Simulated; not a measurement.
## TiAl2: computed DOS

```xyz
6
Lattice="1.9555 -6.0378 0.0000 1.9555 6.0378 0.0000 0.0000 0.0000 3.9889" Properties=species:S:1:pos:R:3 pbc="T T T"
Ti    1.9555   -4.1461    0.0000
Ti    1.9555    4.1461    0.0000
Al    1.9555    0.0000    0.0000
Al    0.0000    0.0000    1.9945
Al    1.9555   -2.0812    1.9945
Al    1.9555    2.0812    1.9945
```

The conventional cell has a = 3.911 Å, b = 12.076 Å, c = 3.989 Å, α = 90.00°, β = 90.00°, γ = 90.00°. Ti (atom 1) is surrounded by 10 Al at 2.72 to 2.87 Å and 2 Ti at 2.98 Å. Al (atom 3) has 4 Ti at 2.72 Å and 8 Al at 2.79 to 2.88 Å as nearest neighbours. Al (atom 4) has 4 Ti at 2.75 Å and 8 Al at 2.79 to 2.86 Å as nearest neighbours. Al (atom 5) is surrounded by 6 Al at 2.71 to 2.88 Å and 6 Ti at 2.80 to 2.87 Å.

The cell is the one relaxed in the Materials Project (mp-11809), not relaxed further here; entries there can be hypothetical.

The calculation used an electronic-structure code, DFT, r2SCAN, all-electron LAPW, scalar-relativistic.

Settings: a Γ-centred 8×8×7 k mesh, Fermi–Dirac smearing of 0.05 eV, basis error target 0.5 meV/atom, no spin polarisation.

States per eV and cell, averaged over 0.4 eV, from -9.8 to 1.2 eV, with energies (bin centres) from the Fermi level; empty bins are left out. The partial columns, the largest 3 alone, are projections on Löwdin-orthogonalised atomic shells (those that the program's projection atoms carry: the occupied ones and, for some elements, an empty d or f shell; other empty shells have no column), summed over atoms of an element. Weights on diffuse s and p shells depend on that basis and aren't pure angular character.

| E (eV) | total | Ti 3d | Al 3p | Al 3s |
| --- | --- | --- | --- | --- |
| -9.7 | 0.65 | 0.00 | 0.22 | 0.30 |
| -9.3 | 0.68 | 0.01 | 0.27 | 0.30 |
| -8.9 | 0.87 | 0.02 | 0.36 | 0.38 |
| -8.5 | 1.07 | 0.03 | 0.48 | 0.44 |
| -8.1 | 0.91 | 0.03 | 0.42 | 0.37 |
| -7.7 | 0.84 | 0.04 | 0.38 | 0.33 |
| -7.3 | 1.29 | 0.07 | 0.60 | 0.49 |
| -6.9 | 1.25 | 0.08 | 0.60 | 0.46 |
| -6.5 | 1.36 | 0.10 | 0.65 | 0.49 |
| -6.1 | 1.60 | 0.14 | 0.76 | 0.59 |
| -5.7 | 1.58 | 0.19 | 0.73 | 0.56 |
| -5.3 | 1.53 | 0.22 | 0.68 | 0.55 |
| -4.9 | 1.73 | 0.27 | 0.81 | 0.55 |
| -4.5 | 1.61 | 0.28 | 0.81 | 0.41 |
| -4.1 | 1.74 | 0.32 | 0.99 | 0.32 |
| -3.7 | 2.08 | 0.40 | 1.23 | 0.33 |
| -3.3 | 2.33 | 0.49 | 1.42 | 0.29 |
| -2.9 | 2.86 | 0.69 | 1.77 | 0.26 |
| -2.5 | 3.14 | 0.94 | 1.86 | 0.22 |
| -2.1 | 3.95 | 1.56 | 2.04 | 0.20 |
| -1.7 | 4.13 | 1.99 | 1.73 | 0.22 |
| -1.3 | 3.58 | 1.99 | 1.31 | 0.15 |
| -0.9 | 3.04 | 1.88 | 0.92 | 0.11 |
| -0.5 | 3.33 | 2.21 | 0.85 | 0.12 |
| -0.1 | 2.53 | 1.78 | 0.53 | 0.09 |
| 0.3 | 2.42 | 1.74 | 0.46 | 0.07 |
| 0.7 | 3.70 | 2.66 | 0.65 | 0.12 |
| 1.1 | 5.13 | 3.77 | 0.83 | 0.15 |

Problem. Which of the resolved shells contributes most within 0.3 eV of the Fermi level?

Solution. Ti 3d, with 71 % of all states there; Al 3p follows with 20 %.

Problem. Where is the centre of the filled Ti 3d states between -14 eV and the top of the filled states?

Solution. -1.88 eV from the Fermi level.

Cost: the run behind this (6 atoms in its input) took 2.6 min (wall time) on 2 threads of Arm Neoverse N1, with a peak memory of 1.1 GiB. The command was `dft run input.yaml --threads 2 --pin off --max-ram 6144MiB --backend cpu --events-out ev --progress --plain --runs-dir out`. The host was shared with other jobs. The program was a development build.
